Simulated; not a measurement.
Crystal: MnSe.

```
Se Mn
1.0
     0.00000    2.73429    2.73429
     2.73429    0.00000    2.73429
     2.73429    2.73429    0.00000
Se Mn
1 1
Direct
  0.50000 0.50000 0.50000
  0.00000 0.00000 0.00000
```

The cell is a database's computed one.

Base run:

| Property | Result |
| --- | --- |
| Program | unnamed code |
| Functional | LDA |
| Potentials or basis | built-in PAW |
| Cutoff | 420 eV |
| Density cutoff | 1680 eV |
| k mesh | 8 × 8 × 8 |
| Occupations | fermi-dirac, width 0.05 eV |
| Spin | collinear spin, ferromagnetic start |
| Starting moments | [0.0, 4.0] μB |
| Hubbard terms | Mn d U = 2 eV |

Its results: band gap on the k mesh none (metal or under the smearing width); pressure -4.4 GPa; net moment 4.97 μB per cell; site moments Se +0.14; Mn +4.46 μB.

Q: After a change of settings the same cell gave: band gap on the k mesh none (metal or under the smearing width); pressure -3.2 GPa; net moment 5.00 μB per cell; site moments Se +0.12; Mn +4.51 μB. Which change was it?
A. hubbard terms from Mn d U = 2 eV to Mn d U = 3 eV
B. functional from LDA to r2SCAN; cutoff from 420 eV to 500 eV; density cutoff from 1680 eV to 2000 eV; hubbard terms from Mn d U = 2 eV to none; hubbard projectors from ortho-atomic (the default) to none
C. functional from LDA to PBEsol; hubbard terms from Mn d U = 2 eV to Mn d U = 4 eV
D. functional from LDA to BLYP; hubbard terms from Mn d U = 2 eV to none; hubbard projectors from ortho-atomic (the default) to none

A: A.

Caveats: the magnetic or orbital state may not be the lowest; a cell with one magnetic atom can't hold antiferromagnetic order, which such compounds often take; the PAW data sets come from PBE, with cores solved anew for the run's functional, which leaves a small shift of forces and pressure.

Not every run made on this cell is shown here.

Wall time of the runs with 2 atoms in the input: BLYP band structure, 5.5 s; LDA+U band structure (2 runs), 6.4 to 6.8 s each; PBEsol+U band structure (2 runs), 7 to 8.1 s each; r2SCAN band structure, 11 s. They ran on 2 threads of Arm Neoverse V1 or Arm Neoverse V2. Launch command: `dft run input.yaml --threads 2 --pin off --max-ram 5632MiB --backend cpu --events-out ev --progress --plain --runs-dir out`. Each time covers all that its run computed. The hosts were shared, and the program was a development build.
